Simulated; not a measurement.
# LuNi$_{2}$: settings compared

The input file (plane waves):

```yaml
crystal:
  lattice:
    - [0.0, 3.588686, 3.588686]
    - [3.588686, 0.0, 3.588686]
    - [3.588686, 3.588686, 0.0]
  atoms:
    - { symbol: Lu, position: [0.0, 0.0, 0.0] }
    - { symbol: Lu, position: [0.25, 0.25, 0.25] }
    - { symbol: Ni, position: [0.625, 0.625, 0.625] }
    - { symbol: Ni, position: [0.125, 0.625, 0.625] }
    - { symbol: Ni, position: [0.625, 0.625, 0.125] }
    - { symbol: Ni, position: [0.625, 0.125, 0.625] }
  symmetry: { tolerance: 0.0003 }
kpoints:
  mp_grid: { grid: [4, 4, 4], shift: [0, 0, 0] }
magnetization:
  spin_polarized: false
scf:
  occupations: { method: fermi_dirac, width: 0.0526 }
hamiltonian:
  pseudopotentials: { kind: paw }
  xc: pbe
basis:
  ecutwfc: 420
output:
  forces: true
  stress: true
  eigenvalues: true
```

Launch command:

```bash
dft run input.yaml --threads 1 --pin off --max-ram 2560MiB --backend cpu --events-out ev --progress --plain --runs-dir out
```

Origin of the cell: a database entry, scaled a little.

Output of this run (shortened):

```
SCF iter   1: F=—  HF=-52826.686716 eV  Δρ=5.75e-3  dr2=3.36e-2  defer=1
SCF iter   2: F=—  HF=-52826.682711 eV  Δρ=2.39e-3  dr2=8.12e-3  defer=18
SCF iter   3: F=—  HF=-52826.682537 eV  Δρ=1.05e-3  dr2=2.25e-3  defer=18
SCF iter   4: F=—  HF=-52826.681866 eV  Δρ=4.44e-4  dr2=3.68e-4  defer=18
SCF iter   5: F=—  HF=-52826.681815 eV  Δρ=2.18e-4  dr2=1.96e-5  defer=18
SCF iter   6: F=—  HF=-52826.681802 eV  Δρ=1.49e-4  dr2=1.34e-5  defer=18
SCF iter   7: F=—  HF=-52826.681791 eV  Δρ=4.32e-5  dr2=1.41e-6  defer=18
SCF iter   8: F=-52826.681791 eV  HF=-52826.681791 eV  Δρ=1.19e-5  dr2=5.83e-8
SCF 1 converged in 8 iterations: F = -52826.681791 eV  dr2 = 5.83e-8
SCF converged after 8 iterations
Free energy (F): -52826.681791 eV
Harris-Foulkes:  -52826.681791 eV  (|F-HF|=1.25e-7)
Internal energy: -52826.648818 eV  (E = F + TS)
E sigma→0 (E₀):  -52826.665304 eV
Entropy (-TS):   -0.032973 eV (-5.496 meV/atom)
Fermi energy:    17.341752 eV
--- Per-component energies (eV) ---
  E_band       = -1005.271208
  E_kinetic    = 1972.250301
  E_local      = -26559.417806  (includes V_loc(G=0)·N_el)
  E_nonlocal   = 3694.281381
  E_hartree    = 11124.150505
  E_xc         = -777.146318
  E_vxc        = -955.970032  (∫ρ·V_xc dr)
  E_paw        = -21271.045142  (= ΣΔE_a)
  E_vpaw       = -1404.674974  (= ΣTr[D̂ρ^β])
  E_aug_tail   = 0.002108  (compensation charges beyond the density's cutoff)
  E_ewald      = -21009.723848
  E_smearing   = -0.032973  (= −TS)
  Σ components = -52826.681791   (vs F -52826.681791, Δ=0.00e0)
--- Forces (eV/Å), atoms counted from 1 ---
  atom   1  Lu    -0.000000     0.000000    -0.000000
  atom   2  Lu    -0.000000    -0.000000    -0.000000
  atom   3  Ni     0.000000    -0.000000    -0.000000
  atom   4  Ni     0.000000    -0.000000     0.000000
  atom   5  Ni     0.000000    -0.000000    -0.000000
  atom   6  Ni     0.000000    -0.000000    -0.000000
  max |Σ_I F_I| component: 3.70e-17 eV/Å
--- Stress (GPa, compression-positive) ---
       -4.470850      -0.000000      -0.000000
       -0.000000      -4.470850       0.000000
        0.000000       0.000000      -4.470850
  P = ⅓ Tr σ = -4.4709 GPa (-44.709 kbar)
```

The same input was run again with these changes:

1. `basis.ecutwfc` 420 → "300 eV"
2. `scf.occupations.width` 0.0526 → default; `scf.occupations.method` fermi_dirac → tetrahedron_uncorrected; `hamiltonian.hubbard` default → { sites: [{ species: Ni, l: d, u_eff: 5.0 }], double_counting: fll }
3. `basis.ecutwfc` 420 → "300 eV"; `kpoints.mp_grid.shift` [0, 0, 0] → [0.5, 0.5, 0.5]; `scf.occupations.method` fermi_dirac → gaussian; `scf.occupations.width` 0.0526 → 0.001
4. `hamiltonian.xc` pbe → pbesol; `scf.mixing.preconditioner` default → kerker_dos; `scf.convergence.dr2_threshold` default → 0.0001

```csv
run,end,SCF iterations,P (GPa),max force component (eV/Å),moment (μB),ΔE(σ→0) (meV/atom)
base,converged,8,-4.47,0.000,–,0
1,converged,9,-3.96,0.000,–,197.24
2,converged,12,-3.04,0.000,–,–
3,converged,8,-3.96,0.014,–,210.81
4,converged,6,-10.67,0.000,–,–
```

Energies are compared only where functional, datasets, charge and starting cell are the same.

Not properties of the system: run 1 (too coarse or loose: `basis.ecutwfc` = "300 eV"), run 3 (too coarse or loose: `basis.ecutwfc` = "300 eV"), run 4 (too coarse or loose: `scf.convergence.dr2_threshold` = 0.0001).

Caveats of the base run: no spin polarisation, so a magnetic state may lie lower; no spin-orbit coupling, though heavy elements are present; the k mesh is coarse if the cell is a metal.

Run 1: the cutoff lies below the datasets' advice.
Run 3: the cutoff lies below the datasets' advice; the k mesh keeps only part of the crystal's symmetry.
Run 4: the SCF threshold is loose for forces; the printed levels are not confirmed.

The base run ran for 6 s of wall time on 1 CPU thread(s) of a shared host, from the program's own first density.
